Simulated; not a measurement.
A run of the program:

Contents of input.yaml:

```yaml
crystal:
  lattice:
    - [3.749573, 0.0, 0.0]
    - [0.0, 3.749573, 0.0]
    - [0.0, 0.0, 3.022894]
  atoms:
    - { symbol: Ca, position: [0.0, 0.0, 0.5] }
    - { symbol: F, position: [0.5, 0.0, 0.0] }
    - { symbol: F, position: [0.0, 0.5, 0.0] }
kpoints:
  mp_grid: { grid: [7, 7, 9] }
scf:
  occupations: { method: fermi_dirac, width: 0.05 }
hamiltonian:
  xc: pbesol
  pseudopotentials: { kind: all_electron, lapw: { basis_error: 0.001 } }
output:
  forces: true
  stress: true
  eigenvalues: true
  populations: true
```

Potentials or basis: all-electron LAPW, scalar-relativistic.

Launch:

```bash
$ dft run input.yaml --threads 2 --pin off --max-ram 8192MiB --backend cpu --events-out ev --progress --plain --runs-dir out
```

Hardware: 2 threads of Arm Neoverse V2 (shared host).

Estimate the wall time of this run.

It took 5.5 s on 2 threads of Arm Neoverse V2, on a shared host, peak memory 0.33 GiB. Counts: scf iterations 8, plane waves 379, k points 50, bands 20.
